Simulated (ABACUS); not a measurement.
Write the native input for ABACUS 3.10.1 that does the following.

```yaml
Task: single point
Functional: PBE
Potentials_or_basis: PseudoDojo NC SR 0.4.1 PBE standard
Cutoff: 1184 eV
Density_cutoff: 4735 eV
Basis: plane waves
k_mesh: 8 × 8 × 5
Occupations: fermi-dirac, width 0.05 eV
Spin: no spin polarisation
Radial_cutoff_of_the_potentials_pseudo_rcut: 10 bohr
SCF_threshold_on_the_density: 1e-08
Max_SCF_steps: 100
Eigensolver: dav
Mixing: broyden
Mixing_share: 0.7
Symmetry_key: 1
Bands: 21
```

Crystal: HfSeS.

```
CELL_PARAMETERS angstrom
3.70204 0.00000 0.00000
-1.85102 3.20606 0.00000
0.00000 0.00000 6.28316
ATOMIC_POSITIONS crystal
Hf 0.00000 0.00000 0.98812
Se 0.33333 0.66667 0.24248
S 0.66667 0.33333 0.76939
```

The cell comes from a database or a generator and needn't be the stable form of this composition.

The input as run:

INPUT

```
INPUT_PARAMETERS
suffix              HfSeS
calculation         scf
basis_type          pw
pseudo_dir          ./
symmetry            1
dft_functional      pbe
ecutwfc             87
pseudo_rcut         10
nspin               1
nbands              21
ks_solver           dav
smearing_method     fd
smearing_sigma      0.00367493
scf_thr             1e-08
scf_nmax            100
mixing_type         broyden
mixing_beta         0.7
cal_force           1
cal_stress          1
out_chg             1
out_pot             2
out_elf             1
```

STRU

```
ATOMIC_SPECIES
Hf 178.4900 Hf.upf
Se 78.9710 Se.upf
S 32.0600 S.upf

LATTICE_CONSTANT
1.8897261246

LATTICE_VECTORS
3.7020407655 0.0000000000 0.0000000000
-1.8510203828 3.2060613488 0.0000000000
0.0000000000 0.0000000000 6.2831612907

ATOMIC_POSITIONS
Direct

Hf
0.0
1
0.0000000000 0.0000000000 0.9881210900 1 1 1

Se
0.0
1
0.3333333333 0.6666666667 0.2424842600 1 1 1

S
0.0
1
0.6666666667 0.3333333333 0.7693946500 1 1 1
```

KPT

```
K_POINTS
0
Gamma
8 8 5 0 0 0
```

Potentials or basis: PseudoDojo NC SR 0.4.1 PBE standard, plane waves.

Launch:

```sh
$ OMP_NUM_THREADS=1 mpirun -np 4 abacus > log
```

It gave:

The pressure is 1.8 GPa and the largest force is 0.316 eV/Å. The band gap on the k mesh is 0.82 eV, indirect (least direct gap 1.65 eV).

Caveat: spin-orbit coupling is left out, which moves the levels of the heavy elements; an odd mesh through Γ misses points on the zone boundary, where band edges often lie; this functional lacks dispersion, which binds the layers, so the pressure and a relaxed spacing across them are unreliable.

Wall time 45 s on 4 MPI ranks on Intel(R) Xeon(R) Platinum 8259CL CPU @ 2.50GHz (Skylake/Cascade Lake), with other jobs on the host, peak memory 0.44 GiB a rank.
